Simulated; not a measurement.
Al2Si2H4O9 — ¹⁷O NMR of the central transition

Cell: a computed structure from the Materials Project (it need not be an observed phase), taken as it stands.

```cif
data_Al2Si2H4O9
_symmetry_space_group_name_H-M 'Cm'
_symmetry_Int_Tables_number 8
_cell_length_a 5.2480
_cell_length_b 9.0192
_cell_length_c 7.1375
_cell_angle_alpha 90.000
_cell_angle_beta 91.839
_cell_angle_gamma 90.000
loop_
_atom_site_label
_atom_site_type_symbol
_atom_site_symmetry_multiplicity
_atom_site_Wyckoff_symbol
_atom_site_fract_x
_atom_site_fract_y
_atom_site_fract_z
Al Al 4 b 0.1766 0.1645 0.4822
Si Si 4 b 0.4927 0.8293 0.8709
H5 H 2 a 0.8833 0.0000 0.6457
H6 H 2 a 0.3962 0.0000 0.2397
H7 H 4 b 0.3358 0.3227 0.2214
O9 O 4 b 0.7521 0.7554 0.9661
O11 O 2 a 0.4941 0.0000 0.9485
O12 O 4 b 0.4862 0.1888 0.6450
O14 O 2 a 0.0677 0.0000 0.6354
O15 O 4 b 0.3615 0.3080 0.3562
O17 O 2 a 0.2823 0.0000 0.3446
```

One atom of each set is listed; the run and its k-mesh use a cell of 17 atoms with edges of 5.22, 5.22, 7.14 Å.

The numbers come from a DFT calculation (r2SCAN, plane waves and PAW, scalar-relativistic, 500 eV cutoff, Γ-centred 5×5×3 k-points, Fermi–Dirac smearing 0.02 eV).

¹⁷O has I = 5/2 and Q = -25.58 mb (Pyykkö 2018); at 7.05 T its Larmor frequency is ν₀ = 40.7 MHz. Only the quadrupole interaction is simulated: positions count from each site's isotropic chemical shift, and J coupling is left out, as are shift anisotropy and dipolar coupling, which fast spinning averages.

Problem. Give C_Q, η, the quadrupolar product P_Q = |C_Q|(1 + η²/3)^½, the second-order isotropic shift and the breadth of the pattern (fast magic-angle spinning) for each O site.

Solution. 

```csv
site,first shell,C_Q (MHz),η,P_Q (MHz),δ_QIS (ppm),breadth (kHz)
O9,"2 Si at 1.64 Å, angle 131°; also 1 H at 1.96 Å",-5.01,0.54,5.25,-99.7,9.42
O11,"2 Si at 1.64 Å, angle 140°",-5.42,0.51,5.65,-116,10.9
O12,"1 Si at 1.62 Å, 2 Al at 1.98–2.04 Å",-3.49,0.99,4.02,-58.6,5.23
O14,"1 H at 0.97 Å, 2 Al at 1.94 Å",-7.81,0.48,8.11,-238,22.5
O15,"1 H at 0.98 Å, 2 Al at 1.87 Å",-7.59,0.67,8.14,-240,22.5
O17,"1 H at 0.97 Å, 2 Al at 1.87 Å",-8.03,0.62,8.53,-263,24.8
```

δ_QIS = −(ν_Q²/30ν₀²)[I(I+1) − 3/4](1 + η²/3) × 10⁶ ppm with ν_Q = 3|C_Q|/[2I(2I−1)]; it falls as 1/B₀² in ppm, and the breadth as 1/B₀ in kHz.

The broadest static pattern spans 77 kHz. The table holds for spinning faster than that; slower spinning leaves sidebands.

At O14, O15 and O17 V_zz points along its shortest bond, to H (within 6°) in each case. At O9 and O11 V_zz runs parallel to the line that joins its two neighbours (within 1°) in each case.

At this cell the r2SCAN pressure is -5 GPa, so with r2SCAN the cell would shrink if it were relaxed. The entry's cell may itself be off. The largest force is 0.7 eV/Å, so the atoms aren't at the calculated equilibrium and relaxing them would move these values.

Time and hardware: the run behind this (17 atoms in its input) took 72 s on one thread of Arm Neoverse V1. Launch command: `dft run input.yaml --threads 1 --pin off --max-ram 2560MiB --backend cpu --events-out ev --progress --plain --runs-dir out`. The host was shared with other jobs. The program was a development build.
